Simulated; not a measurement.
# CaNi2 (Fd-3m): further runs

One crystal, CaNi2, is run at these levels: PBE; tasks: single point.

Everything below comes from runs of the program. Logs are shortened: lines on timing, memory, paths and dates and some standing lists are left out, and cuts for length are marked.

## Step 1: Starting point

It takes space group Fd-3m (No. 227, cubic). The conventional cell has a = 7.125 Å, b = 7.125 Å, c = 7.125 Å, α = 90.00°, β = 90.00°, γ = 90.00°. Around Ni (site symmetry -3m) lie 6 Ni at 2.52 Å. Around Ca (site symmetry -43m) lie 12 Ni at 2.95 Å and 4 Ca at 3.09 Å.

The cell is a database's computed one.

## Step 2: Single point, PBE, collinear spin, antiferromagnetic start

input.yaml

```yaml
crystal:
  lattice:
    - [0.0, 3.5626648874, 3.5626648874]
    - [3.5626648874, 0.0, 3.5626648874]
    - [3.5626648874, 3.5626648874, 0.0]
  atoms:
    - { symbol: Ni, position: [0.125, 0.125, 0.625], spin: 1.0 }
    - { symbol: Ni, position: [0.125, 0.625, 0.125], spin: -1.0 }
    - { symbol: Ni, position: [0.625, 0.125, 0.125], spin: 1.0 }
    - { symbol: Ni, position: [0.125, 0.125, 0.125], spin: -1.0 }
    - { symbol: Ca, position: [0.75, 0.75, 0.75] }
    - { symbol: Ca, position: [0.5, 0.5, 0.5] }
hamiltonian:
  xc: pbe
  pseudopotentials: { kind: paw }
magnetization:
  spin_polarized: true
kpoints:
  mp_grid: { grid: [7, 7, 7] }
scf:
  occupations: { method: fermi_dirac, width: 0.05 }
output:
  forces: true
  stress: true
  eigenvalues: true
```

Potentials or basis: built-in PAW.

Started as:

```bash
$ dft run input.yaml --threads 2 --pin off --max-ram 5632MiB --backend cpu --events-out ev --progress --plain --runs-dir out
```

Standard output:

```text
Warning: RAYON_NUM_THREADS=2 ignored (pool sized by the plan → 2); use --threads N
Engine: dft, aarch64-unknown-linux-gnu
Pseudopotentials: kind: paw
Pseudopotential: Ni, paw, valence charge 18, recommended cutoff 420 eV (normal), Ni.paw
Pseudopotential: Ca, paw, valence charge 10, recommended cutoff 420 eV (normal), Ca.paw
Functional definition: PBE
  parameter kappa = 0.804
  parameter beta = 0.06672455060314922
  exchange = pbe_x(kappa = kappa, mu = beta*pi^2/3)
  correlation = pbe_c(beta = beta)
Crystal: 6 atoms, lattice volume = 90.439 Å³
Basis set: ecut = 420 eV, 1807 PW (Γ), exchange–correlation on 72×72×72 points (8 copies of the dense FFT grid, shifted against one another)
Bands: 58, of which v1, the nominal top of the filled ones, is band 46 counted from 1 (45 counted from 0)
Symmetry: 8 space group operations
Space group: Imma (ITA 74), of the structure as read, at distance tolerance 4.5e-5 Å
Magnetic group: BNS 141.555 (UNI 1215), of the structure as read, at distance tolerance 4.5e-5 Å
k-points: 64 of 343
Non-local potential: Ni, projectors of the file, l = 0: 3, l = 1: 2, l = 2: 3, l = 3: 1
Non-local potential: Ca, projectors of the file, l = 0: 3, l = 1: 2, l = 2: 2
PAW form: soft (Blöchl's): semilocal exchange-correlation on the pseudo side does not see the compensation charge
PAW one-centre angular grid: Ni, 590 points (default); XC on 64 Gauss nodes
PAW one-centre angular grid: Ca, 110 points (default); XC on 64 Gauss nodes
Initial density: superposition of atomic densities (chi_scale 0.1, normalization cell, long waves kept (reshape's long-wave potential 0.00 eV rms))
Starting moments: Σ|m| = 4 μB on 4 of 6 sites
Starting magnetic order: altermagnet, d-wave, planar spin-momentum locking; spin-degenerate planes through Γ normal to [1 -1 -1], [1 1 -1] of the run's lattice
Initial wavefunctions: pseudopotential atomic-orbital guess
Functional: x = pbe(κ = 0.804, μ = 0.2195149727645171), c = pbe(β = 0.06672455060314922)
SCF iter   1: F=—  HF=-26997.475570 eV  |F-HF|=—  |Δ(HF+E_count)|=         —  Δρ=1.19e-1 (↑1.19e-1 ↓1.19e-1)  dr2=2.97e1  dr2_m=3.43e0  M=-0.005 μB ∫|m|=1.370 μB  β_m=0.30  ethr=3.10e-3  ⟨swp⟩=7.1  Hψ=31890  notcnv=0  defer=78
Mixer restart at iter 1: flushing history
preconditioner: auto → Kerker (q_TF=auto, 2.736 Å⁻¹)  [metal: Δε(μ)=0.006 eV  Ē_g=9.032 eV  σ=0.050 eV  W_gap=0.03  n_scr=26 (ndim 8)  ℏωp=29.2 eV  f_vac=0.000  D(μ)=8.72/eV (n_scr^D=112)]
spin=Collinear: Kerker preconditioning applied to the charge; magnetization (m = ρ↑ − ρ↓) channel mixes plain (no charge-response kernel on spin).
SCF iter   2: F=—  HF=-26989.051544 eV  |F-HF|=—  |Δ(HF+E_count)|=    8.42e0  Δρ=6.23e-2 (↑6.23e-2 ↓6.23e-2)  dr2=8.95e-1  dr2_m=2.71e0  M=-0.001 μB ∫|m|=0.871 μB  β_m=0.31  ethr=3.10e-3  ⟨swp⟩=3.3  Hψ=16201  notcnv=0  defer=484
SCF iter   3: F=—  HF=-26990.529322 eV  |F-HF|=—  |Δ(HF+E_count)|=    1.48e0  Δρ=4.81e-2 (↑4.81e-2 ↓4.81e-2)  dr2=2.34e-1  dr2_m=1.80e0  M=-0.002 μB ∫|m|=0.635 μB  β_m=0.31  ethr=9.73e-4  ⟨swp⟩=2.3  Hψ=12463  notcnv=0  defer=504
SCF iter   4: F=—  HF=-26992.516147 eV  |F-HF|=—  |Δ(HF+E_count)|=    1.99e0  Δρ=3.36e-2 (↑3.36e-2 ↓3.36e-2)  dr2=1.04e0  dr2_m=5.73e-1  M=-0.001 μB ∫|m|=0.306 μB  β_m=0.60  ethr=2.55e-4  ⟨swp⟩=2.3  Hψ=12439  notcnv=0  defer=504
SCF iter   5: F=—  HF=-26993.756251 eV  |F-HF|=—  |Δ(HF+E_count)|=    1.24e0  Δρ=4.44e-3 (↑4.42e-3 ↓4.44e-3)  dr2=7.24e-2  dr2_m=8.06e-3  M=-0.002 μB ∫|m|=0.036 μB  β_m=0.80  ethr=2.55e-4  ⟨swp⟩=3.1  Hψ=15797  notcnv=0  defer=520
SCF iter   6: F=—  HF=-26993.741168 eV  |F-HF|=—  |Δ(HF+E_count)|=   1.51e-2  Δρ=2.67e-3 (↑2.67e-3 ↓2.67e-3)  dr2=1.78e-2  dr2_m=4.44e-4  M=-0.001 μB ∫|m|=0.012 μB  β_m=0.90  ethr=7.87e-5  ⟨swp⟩=2.0  Hψ=11420  notcnv=0  defer=535
SCF iter   7: F=—  HF=-26993.740664 eV  |F-HF|=—  |Δ(HF+E_count)|=   5.05e-4  Δρ=6.20e-4 (↑4.80e-4 ↓6.20e-4)  dr2=2.20e-3  dr2_m=2.11e-5  M=-0.001 μB ∫|m|=0.003 μB  β_m=0.95  ethr=1.93e-5  ⟨swp⟩=2.0  Hψ=10678  notcnv=0  defer=535
SCF iter   8: F=—  HF=-26993.740810 eV  |F-HF|=—  |Δ(HF+E_count)|=   1.47e-4  Δρ=1.09e-3 (↑1.09e-3 ↓9.26e-4)  dr2=2.48e-3  dr2_m=6.06e-6  M=-0.001 μB ∫|m|=0.001 μB  β_m=0.64  ethr=2.40e-6  ⟨swp⟩=2.0  Hψ=12942  notcnv=0  defer=535
SCF iter   9: F=—  HF=-26993.740471 eV  |F-HF|=—  |Δ(HF+E_count)|=   3.39e-4  Δρ=1.51e-4 (↑1.51e-4 ↓1.25e-4)  dr2=3.76e-5  dr2_m=7.25e-6  M=-0.001 μB ∫|m|=0.001 μB  β_m=0.82  ethr=2.40e-6  ⟨swp⟩=2.0  Hψ=9832  notcnv=0  defer=535
SCF iter  10: F=—  HF=-26993.740475 eV  |F-HF|=—  |Δ(HF+E_count)|=   3.22e-6  Δρ=1.18e-4 (↑8.25e-5 ↓1.18e-4)  dr2=2.61e-5  dr2_m=1.38e-6  M=-0.000 μB ∫|m|=0.001 μB  β_m=0.91  ethr=4.08e-8  ⟨swp⟩=2.0  Hψ=9951  notcnv=0  defer=535
SCF iter  11: F=—  HF=-26993.740476 eV  |F-HF|=—  |Δ(HF+E_count)|=   1.65e-6  Δρ=2.18e-5 (↑2.18e-5 ↓8.03e-6)  dr2=6.01e-7  dr2_m=5.30e-8  M=-0.000 μB ∫|m|=0.000 μB  β_m=0.96  ethr=2.83e-8  ⟨swp⟩=2.0  Hψ=10049  notcnv=0  defer=535
SCF iter  12: F=—  HF=-26993.740476 eV  |F-HF|=—  |Δ(HF+E_count)|=   1.14e-7  Δρ=1.15e-5 (↑1.15e-5 ↓1.07e-5)  dr2=2.94e-7  dr2_m=8.14e-9  M=-0.000 μB ∫|m|=0.000 μB  β_m=0.91  ethr=6.54e-10  ⟨swp⟩=2.4  Hψ=10577  notcnv=0  defer=535
SCF iter  13: F=—  HF=-26993.740476 eV  |F-HF|=—  |Δ(HF+E_count)|=   2.05e-8  Δρ=1.07e-5 (↑1.07e-5 ↓7.00e-6)  dr2=2.02e-7  dr2_m=3.21e-9  M=-0.000 μB ∫|m|=0.000 μB  β_m=0.81  ethr=3.20e-10  ⟨swp⟩=2.0  Hψ=10052  notcnv=0  defer=535
SCF iter  14: F=—  HF=-26993.740476 eV  |F-HF|=—  |Δ(HF+E_count)|=   1.59e-8  Δρ=2.99e-6 (↑2.99e-6 ↓2.91e-6)  dr2=1.60e-8  dr2_m=2.13e-9  M=-0.000 μB ∫|m|=0.000 μB  β_m=0.91  ethr=2.20e-10  ⟨swp⟩=2.0  Hψ=9955  notcnv=0  defer=535
SCF iter  15: F=—  HF=-26993.740476 eV  |F-HF|=—  |Δ(HF+E_count)|=  2.44e-10  Δρ=1.26e-6 (↑1.07e-6 ↓1.26e-6)  dr2=1.23e-10  dr2_m=1.09e-9  M=-0.000 μB ∫|m|=0.000 μB  β_m=0.95  ethr=1.74e-11  ⟨swp⟩=2.0  Hψ=9926  notcnv=0  defer=535
SCF iter  16: F=—  HF=-26993.740476 eV  |F-HF|=—  |Δ(HF+E_count)|=  3.86e-10  Δρ=1.41e-6 (↑1.10e-6 ↓1.41e-6)  dr2=3.74e-9  dr2_m=1.74e-10  M=-0.000 μB ∫|m|=0.000 μB  β_m=0.95  ethr=1.00e-12  ⟨swp⟩=2.1  Hψ=12708  notcnv=0  defer=535
SCF iter  17: F=-26993.740476 eV  HF=-26993.740476 eV  |F-HF|=2.85e-9  |Δ(HF+E_count)|=  1.82e-11  Δρ=1.11e-6 (↑9.22e-7 ↓1.11e-6)  dr2=2.89e-9  dr2_m=1.16e-11  M=-0.000 μB ∫|m|=0.000 μB  ethr=1.00e-12  ⟨swp⟩=7.4  Hψ=30361  notcnv=0
SCF 1 converged in 17 iterations: F = -26993.740476 eV  dr2 = 2.89e-9
WARN: the starting moments were not kept: the SCF closed with an absolute magnetisation of 3.6e-5 μB, where they sum to 4 μB in size (4 sites). That is at most 0.1 of that sum. Measured as dr2_m measures the in/out step, that magnetisation stands 6.8e-10 eV from none, at or under the dr2_threshold of 1.0e-7 eV: it is no larger than a step whose dr2_m would equal this threshold. The system may hold no moment; this SCF shows only that its start led to no more than that. To try another start: raise the starting moments (crystal.atoms[].spin, magnetization.per_species, magnetization.initial_magnetization, or on a non-collinear deck that types none of these the spinor_matrix: blocks that start its atoms; where the total moment is fixed, keep their sum and leave initial_magnetization as it is; typed ones take the place of any that the run laid by itself, positive ones on a crystal's lanthanoids without a Hubbard term where scf.initial_density.shell_occupations: [] is typed) or, if the notice of its spin-set hold's release reads "site moments contracting" or "site moments show no strong build", lengthen the hold (scf.mixing.spin_hold: { on: { confirm: 4 } }). Each may lead to a state that holds a moment. A second SCF, from the converged charge density, with the starting moments and any scf.initial_density.shell_occupations laid on it anew, would have followed, and was not run: the deck does not ask for one (magnetization.retry_lost_moments is false, the default). To let it run, set magnetization.retry_lost_moments: true and run the deck again, where that key's refused combinations let it; where memory then withholds it, that run's warning says so.
SCF converged after 17 iterations
Magnetization: -0.0000 μB (46.0000 up, 46.0000 down)
Absolute magnetization: 0.0000 μB (∫|ρ↑−ρ↓|, with the PAW one-centre terms)
Spin contamination: 0.0000 ħ² per cell (⟨S²⟩ above its minimum at these occupations)
Per-site moments (μB) at R_I (Å): [(-7.364336903096638e-6, 1.0391636066524959), (-7.657176254317918e-6, 1.0391636066524959), (-7.364336903288513e-6, 1.0391636066524959), (-7.657176254389401e-6, 1.0391636066524959), (7.744293979085453e-7, 1.2185273394194556), (7.744293975736326e-7, 1.2185273394194556)]
Free energy (F): -26993.740476 eV
Harris-Foulkes:  -26993.740476 eV  (|F-HF|=2.85e-9)
Internal energy: -26993.689421 eV  (E = F + TS)
E sigma→0 (E₀):  -26993.714949 eV
Entropy (-TS):   -0.051055 eV (-8.509 meV/atom)
Fermi energy:    13.613609 eV
--- Per-component energies (eV) ---
  E_band       = -1584.980258
  E_kinetic    = 1699.103987
  E_local      = -18471.634444  (includes V_loc(G=0)·N_el)
  E_nonlocal   = 2676.592515
  E_hartree    = 7770.305547
  E_xc         = -615.601197
  E_vxc        = -782.251372  (∫ρ·V_xc dr)
  E_paw        = -8244.547321  (= ΣΔE_a)
  E_vpaw       = -2247.411936  (= ΣTr[D̂ρ^β])
  E_aug_tail   = 0.001835  (compensation charges beyond the density's cutoff)
  E_ewald      = -11807.910343
  E_smearing   = -0.051055  (= −TS)
  E_closure    = 0.000000  (closes the sum)
  Σ components = -26993.740476   (vs F -26993.740476, Δ=0.00e0)
--- Forces (eV/Å), atoms counted from 1 ---
  atom   1  Ni     0.00000000     0.00000000     0.00000000
  atom   2  Ni     0.00000000     0.00000000     0.00000000
  atom   3  Ni     0.00000000     0.00000000     0.00000000
  atom   4  Ni     0.00000000     0.00000000     0.00000000
  atom   5  Ca    -0.00000000     0.00000149    -0.00000000
  atom   6  Ca     0.00000000    -0.00000149    -0.00000000
  max |Σ_I F_I| component: 6.94e-18 eV/Å
--- Stress (GPa, compression-positive) ---
        2.961802      -0.000000       0.000030
        0.000000       2.961801       0.000000
        0.000030       0.000000       2.961802
  P = ⅓ Tr σ = 2.9618 GPa (29.618 kbar)
--- Band table (eV; the first three rows and the last of 128) ---
  k-point 0 ↑: bands = ["-89.1776", "-89.1585", "-89.1585", "-89.1585", "-49.7624", "-49.6393", "-49.6393", "-49.6393", "-49.5405", "-49.5405", "-49.5167", "-49.5167", "-49.5167", "-49.4850", "-49.4850", "-49.4850", "-26.6540", "-26.4820", "-7.8679", "-7.8679", "-7.8679", "-7.5235", "-7.5235", "-7.5235", "6.6207", "10.1739", "10.5116", "10.5116", "10.5116", "11.3570", "11.3570", "11.3570", "11.3657", "11.3657", "12.8120", "12.8120", "12.8120", "12.8618", "12.8618", "12.8618", "12.9052", "12.9052", "13.7623", "13.7623", "13.7623", "14.0958", "14.0958", "14.2113", "14.2113", "14.2113", "14.4608", "16.3629", "16.3629", "16.3629", "19.8088", "19.8088", "21.2475", "21.2475"]
  k-point 1 ↑: bands = ["-89.1769", "-89.1592", "-89.1585", "-89.1585", "-49.7573", "-49.6416", "-49.6381", "-49.6381", "-49.5393", "-49.5393", "-49.5196", "-49.5168", "-49.5168", "-49.4874", "-49.4874", "-49.4850", "-26.6476", "-26.4883", "-7.8771", "-7.8771", "-7.8701", "-7.5258", "-7.5141", "-7.5141", "6.8255", "10.2311", "10.5285", "10.5467", "10.5467", "11.2828", "11.3802", "11.3802", "11.4142", "11.4142", "12.6416", "12.7142", "12.7142", "12.7406", "12.7406", "12.8555", "12.8816", "12.8816", "13.3598", "13.3598", "13.5609", "13.7623", "14.3075", "14.3800", "14.3800", "14.6162", "14.6162", "16.3445", "16.3445", "16.9398", "19.7189", "19.7189", "20.9979", "21.3500"]
  k-point 2 ↑: bands = ["-89.1751", "-89.1610", "-89.1585", "-89.1585", "-49.7444", "-49.6481", "-49.6352", "-49.6352", "-49.5361", "-49.5361", "-49.5262", "-49.5170", "-49.5170", "-49.4933", "-49.4933", "-49.4850", "-26.6310", "-26.5048", "-7.8961", "-7.8961", "-7.8802", "-7.5255", "-7.4946", "-7.4946", "7.3976", "10.2097", "10.6370", "10.6370", "10.6619", "11.0744", "11.4448", "11.4448", "11.5679", "11.5679", "12.2310", "12.3866", "12.3875", "12.3875", "12.4650", "12.4650", "12.8414", "12.8648", "12.8648", "13.0689", "13.0689", "13.7622", "14.4324", "14.8956", "14.8956", "15.0603", "15.0603", "16.2890", "16.2890", "17.4112", "19.5080", "19.5080", "19.9935", "20.8339"]
  k-point 63 ↓: bands = ["-89.1685", "-89.1676", "-89.1585", "-89.1585", "-49.6985", "-49.6914", "-49.6259", "-49.6251", "-49.5357", "-49.5341", "-49.5250", "-49.5195", "-49.5131", "-49.5096", "-49.4964", "-49.4932", "-26.5720", "-26.5636", "-7.9702", "-7.9574", "-7.7231", "-7.6875", "-7.4351", "-7.4270", "9.1454", "9.2889", "10.9828", "11.0574", "11.2535", "11.3279", "11.4195", "11.4271", "11.4279", "11.5514", "11.7908", "11.8126", "11.8798", "12.0473", "12.2183", "12.2397", "12.2881", "12.3019", "12.8201", "12.8416", "12.9536", "13.0337", "13.9077", "14.4122", "15.1825", "15.7117", "16.6442", "16.9044", "17.0140", "17.6509", "18.3979", "19.0310", "19.1456", "19.2224"]
```

Wall time 99 s (2 threads of Arm Neoverse V2, shared host); peak memory 0.94 GiB.

Results:

| Item | Value |
| --- | --- |
| Free energy | -26993.7405 eV |
| Pressure | 3.0 GPa |
| Band gap on the k mesh | none (metal or under the smearing width) |
| Net moment | 0.00 μB per cell |
| Absolute moment | 0.00 μB per cell |

Caveat: the starting moments weren't kept.

## Step 3: Single point, PBE, collinear spin, ferrimagnetic start

Edit input.yaml of step 2 so:

```diff
@@ -7,5 +7,5 @@
     - { symbol: Ni, position: [0.125, 0.125, 0.625], spin: 1.0 }
-    - { symbol: Ni, position: [0.125, 0.625, 0.125], spin: -1.0 }
+    - { symbol: Ni, position: [0.125, 0.625, 0.125], spin: -0.5 }
     - { symbol: Ni, position: [0.625, 0.125, 0.125], spin: 1.0 }
-    - { symbol: Ni, position: [0.125, 0.125, 0.125], spin: -1.0 }
+    - { symbol: Ni, position: [0.125, 0.125, 0.125], spin: -0.5 }
     - { symbol: Ca, position: [0.75, 0.75, 0.75] }
```

Potentials or basis: built-in PAW.

Started as:

```bash
$ dft run input.yaml --threads 2 --pin off --max-ram 5632MiB --backend cpu --events-out ev --progress --plain --runs-dir out
```

Run time: 2.3 min. Hardware: 2 threads of Arm Neoverse V2, shared host; peak memory 0.92 GiB.

The run converged. Its results:

* Free energy: -26993.7405 eV
* Pressure: 3.0 GPa
* Band gap on the k mesh: none (metal or under the smearing width)
* Net moment: 0.00 μB per cell
* Absolute moment: 0.00 μB per cell

Levels at points of the mesh, in eV from the Fermi level:
Spin up:
```tsv
k point	band 44	band 45	band 46	band 47	band 48	band 49
(0.00, 0.00, 0.00)	0.15	0.15	0.48	0.48	0.60	0.60
```
Spin down:
```tsv
k point	band 44	band 45	band 46	band 47	band 48	band 49
(0.00, 0.00, 0.00)	0.15	0.15	0.48	0.48	0.60	0.60
```

Caveat: the starting moments weren't kept.

## Step 4: Single point, PBE, non-collinear spin, random start

input.yaml

```yaml
crystal:
  lattice:
    - [0.0, 3.5626648874, 3.5626648874]
    - [3.5626648874, 0.0, 3.5626648874]
    - [3.5626648874, 3.5626648874, 0.0]
  atoms:
    - { symbol: Ni, position: [0.125, 0.125, 0.625], spin: 0.37, spin_axis: [-0.353, -0.11, -0.023] }
    - { symbol: Ni, position: [0.125, 0.625, 0.125], spin: 0.43, spin_axis: [-0.059, 0.258, -0.339] }
    - { symbol: Ni, position: [0.625, 0.125, 0.125], spin: 0.94, spin_axis: [-0.044, -0.916, -0.208] }
    - { symbol: Ni, position: [0.125, 0.125, 0.125], spin: 0.13, spin_axis: [0.053, -0.095, 0.071] }
    - { symbol: Ca, position: [0.75, 0.75, 0.75] }
    - { symbol: Ca, position: [0.5, 0.5, 0.5] }
hamiltonian:
  xc: pbe
  pseudopotentials: { kind: paw }
magnetization:
  noncollinear: true
  spin_orbit: false
kpoints:
  mp_grid: { grid: [5, 5, 5] }
scf:
  occupations: { method: fermi_dirac, width: 0.05 }
output:
  forces: true
  stress: true
  eigenvalues: true
```

Started as:

```bash
$ dft run input.yaml --threads 2 --pin off --max-ram 5632MiB --backend cpu --events-out ev --progress --plain --runs-dir out
```

It took 2.7 min on 2 threads of Arm Neoverse V2, shared host; peak memory 1.3 GiB.

Results (log left out):

| Property | Result |
| --- | --- |
| Free energy | -26993.7523 eV |
| Pressure | 2.8 GPa |
| Band gap on the k mesh | none (metal or under the smearing width) |
| Net moment | 0.00 μB per cell |
| Absolute moment | 0.00 μB per cell |

Levels at points of the mesh, in eV from the Fermi level:
```
           k point  band 90  band 91  band 92  band 93  band 94  band 95
(0.00, 0.00, 0.00)     0.15     0.51     0.51     0.51     0.51     0.62
```

Moments on the atoms (μB; x, y, z):
```
Ni  0.00 0.00 0.00
Ni  0.00 0.00 0.00
Ni  0.00 0.00 0.00
Ni  0.00 0.00 0.00
Ca  0.00 0.00 0.00
Ca  0.00 0.00 0.00
```

Caveat: the starting moments weren't kept.

## Step 5: Single point, PBE, collinear spin, program default start

input.yaml

```yaml
crystal:
  lattice:
    - [0.0, 3.5626648874, 3.5626648874]
    - [3.5626648874, 0.0, 3.5626648874]
    - [3.5626648874, 3.5626648874, 0.0]
  atoms:
    - { symbol: Ni, position: [0.125, 0.125, 0.625] }
    - { symbol: Ni, position: [0.125, 0.625, 0.125] }
    - { symbol: Ni, position: [0.625, 0.125, 0.125] }
    - { symbol: Ni, position: [0.125, 0.125, 0.125] }
    - { symbol: Ca, position: [0.75, 0.75, 0.75] }
    - { symbol: Ca, position: [0.5, 0.5, 0.5] }
hamiltonian:
  xc: pbe
  pseudopotentials: { kind: paw }
magnetization:
  spin_polarized: true
  initial_magnetization: 0.0
  spin_locking: { lock_magnetization: hard }
kpoints:
  mp_grid: { grid: [6, 6, 6] }
scf:
  occupations: { method: fermi_dirac, width: 0.05 }
  lower_state_search: "off"
output:
  forces: true
  stress: true
  eigenvalues: true
```

Started as:

```bash
$ dft run input.yaml --threads 2 --pin off --max-ram 5632MiB --backend cpu --events-out ev --progress --plain --runs-dir out
```

Wall time 3.8 s (2 threads of Arm Neoverse V2, shared host); peak memory 0.44 GiB.

Results (log left out):

- Free energy: -26993.7397 eV
- Pressure: 2.9 GPa
- Net moment: 0.00 μB per cell
- Absolute moment: 0.00 μB per cell

Caveat: the total moment is fixed, so each spin has its own Fermi level; the thresholds are loose for stress.

## Step 6: Summary

| spin | fixed moment (μB) | k mesh | gap on the mesh (eV) | pressure (GPa) | moment (μB) |
| --- | --- | --- | --- | --- | --- |
| collinear, antiferromagnetic start | - | 7 × 7 × 7 | none | 3.0 | 0.00 |
| collinear, ferrimagnetic start | - | 7 × 7 × 7 | none | 3.0 | 0.00 |
| non-collinear, random start | - | 5 × 5 × 5 | none | 2.8 | 0.00 |
| collinear, program default start | 0.0 | 6 × 6 × 6 | - | 2.9 | 0.00 |

Alike in all rows: task single point; level PBE; potentials or basis built-in PAW; cell as given; cutoff (eV) 420; smearing fermi-dirac 0.05 eV.

Every run on the cell as given and a fine mesh finds a metal.

Caveats: the starting moments weren't kept (some runs); the total moment is fixed, so each spin has its own Fermi level (some runs); the thresholds are loose for stress (some runs).

Absolute energies hang on the potentials; compare differences alone.
